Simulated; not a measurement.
## InAs: pressure against volume

InAs, P6_3mc, a = 4.310 Å, c = 7.082 Å. This isn't the usual stable structure of the compound. The program: r2SCAN, PAW, 500 eV, Γ-centred 12×12×6 mesh on 4 atoms, Gaussian smearing 0.01 eV; no spin polarisation. Shape and atoms are relaxed at each volume; pressure is positive in compression.

```tsv
V (Å³/atom)	P (GPa)
26.772	4.15
27.626	1.92
28.481	0.04
29.335	-1.54
30.190	?
```

Take V0 = 28.481 Å³/atom, count pressures from its P0 = 0.04 GPa, fit the third-order Birch–Murnaghan form to the other rows, and predict the missing pressure.

With the Eulerian strain f = ½[(V0/V)^(2/3) − 1] and y = (P − P0)/[3f(1 + 2f)^(5/2)], the form is the line y = B0 + 1.5 B0 (B0′ − 4) f. Rows (f, y): 0.02106, 58.7; 0.01026, 58.1; -0.00975, 56.7. Means f = 0.007190, y = 57.833; Σ(Δf)² = 0.0004888, ΣΔfΔy = 0.03204; the slope is their ratio. y = 57.36 + 65.55 f GPa, so B0 = 57.4 GPa and B0′ = 4 + 2 × (65.55)/(3 × 57.36) = 4.76. At V = 30.190, f = -0.01905, y = 56.11 and P = -2.87 GPa. The run gave -2.87 GPa, the same to the digits shown. The form still works here, 33 % of the fitted range beyond its end.

Cost: 5 runs of about 12 core-minutes in all, on Intel Xeon Platinum 8375C (Ice Lake) (shared hosts).